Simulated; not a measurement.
Runs of the program on TaSe2. Symmetry: P-3m1, No. 164, trigonal system. Conventional cell: a = 3.510 Å, b = 3.510 Å, c = 6.600 Å, α = 90.00°, β = 90.00°, γ = 120.00°. Ta (site symmetry -3m) has 6 Se at 2.60 Å as nearest neighbours. Se (site symmetry 3m) is surrounded by 3 Ta at 2.60 Å. The cell is a database's computed one.

```csv
task,level,spin,cell,k mesh,smearing,points for each segment of the path,gap on the mesh (eV),pressure (GPa),largest force (eV/Å)
band structure,PBEsol,off,as given,9 × 9 × 4,fermi-dirac 0.05 eV,14,none,-2.6,0.02
single point,PBEsol,off,as given,9 × 9 × 4,gaussian 0.05 eV,-,none,-2.6,0.03
band structure,LDA,"SOC, no magnetisation",as given,7 × 7 × 3,fermi-dirac 0.05 eV,14,none,(a),(b)
band structure,PBE,"SOC, no magnetisation",as given,7 × 7 × 3,fermi-dirac 0.05 eV,14,none,1.2,0.32
relaxation of cell and atoms,PBEsol,off,relaxed,9 × 9 × 4,fermi-dirac 0.05 eV,-,none,0.0,-
```

Alike in all rows: potentials or basis built-in PAW; cutoff (eV) 420.

Task: Estimate the missing entries.

Result: (a) -5.1; (b) 0.18.

Caveats: this functional lacks dispersion, which binds the layers, so the pressure and a relaxed spacing across them are unreliable (some runs); the PAW data sets come from PBE, with cores solved anew for the run's functional, which leaves a small shift of forces and pressure (some runs); spin-orbit coupling is left out, which moves the levels of the heavy elements (some runs); the plane-wave basis is chosen anew once the cell has moved, so the energies of steps on either side of that aren't comparable (some runs).

A k mesh can miss the band edges, and rows without SOC leave out spin-orbit coupling on Se, Ta.

A gap of «none» marks a metal or a gap under the smearing width.

Wall-clock times with 3 atoms in the input: PBEsol single point, 1.5 s; PBEsol band structure, 4.7 s; PBEsol cell relaxation, 15 s; LDA band structure with spin-orbit coupling, 40 s; PBE band structure with spin-orbit coupling, 44 s. They ran on 2 threads of Intel Xeon 6975P-C (Granite Rapids) or Intel Xeon Platinum 8259CL (Skylake/Cascade Lake). The times give a sense of scale, and aren't a controlled comparison. The hosts were shared with other jobs. The program was a development build.
